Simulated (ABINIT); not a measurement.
YB2:

```
Y B
1.0
     3.30420    0.00000    0.00000
    -1.65210    2.86152    0.00000
     0.00000    0.00000    3.84650
Y B
1 2
Cartesian
  0.0000 0.0000 0.0000
  1.6521 0.9538 1.9232
  0.0000 1.9077 1.9232
```

| Quantity | Value |
| --- | --- |
| Program | ABINIT 10.8.3 (patched build) |
| Task | relaxation of cell and atoms |
| Functional | PBE |
| Dispersion | D2 |
| Potentials or basis | PseudoDojo NC SR PBE v0.5 standard |
| Cutoff | 1034 eV |
| k mesh | 7 × 7 × 5 |
| Occupations | fermi-dirac, width 0.05 eV |
| Spin | no spin polarisation |

At the start: pressure -2.8 GPa; volume 12.12 Å³/atom.

Task: How do energy, volume and symmetry change on relaxing?

Result: Over 5 steps the energy falls by 2.2 meV/atom and the volume is 11.92 Å³/atom (-1.7 %); space group P6/mmm (No. 191, to 0.05 Å).

Step by step:
```tsv
step	energy change (eV)	largest force (eV/Å)	pressure (GPa)	volume (Å³)
1	0.0000	0.0000	-2.81	36.37
2	-0.0047	0.0000	-1.42	36.06
3	-0.0064	0.0000	0.07	35.74
4	-0.0065	0.0000	0.03	35.75
5	-0.0065	0.0000	0.00	35.76
```

Final structure:
```xyz
3
Lattice="3.2784 0.0000 0.0000 -1.6392 2.8392 0.0000 0.0000 0.0000 3.8414" Properties=species:S:1:pos:R:3 pbc="T T T"
Y     0.0000    0.0000    0.0000
B     1.6392    0.9464    1.9207
B     0.0000    1.8928    1.9207
```

Caveat: pairwise dispersion overbinds metals, which lowers pressure and volume.

Timing: the PBE+D2 cell relaxation behind this (3 atoms in its input) took 2.2 min of wall time on one thread of Arm Neoverse V1. Launch command: `abinit run.abi > log 2>&1`. The host was shared with other jobs.
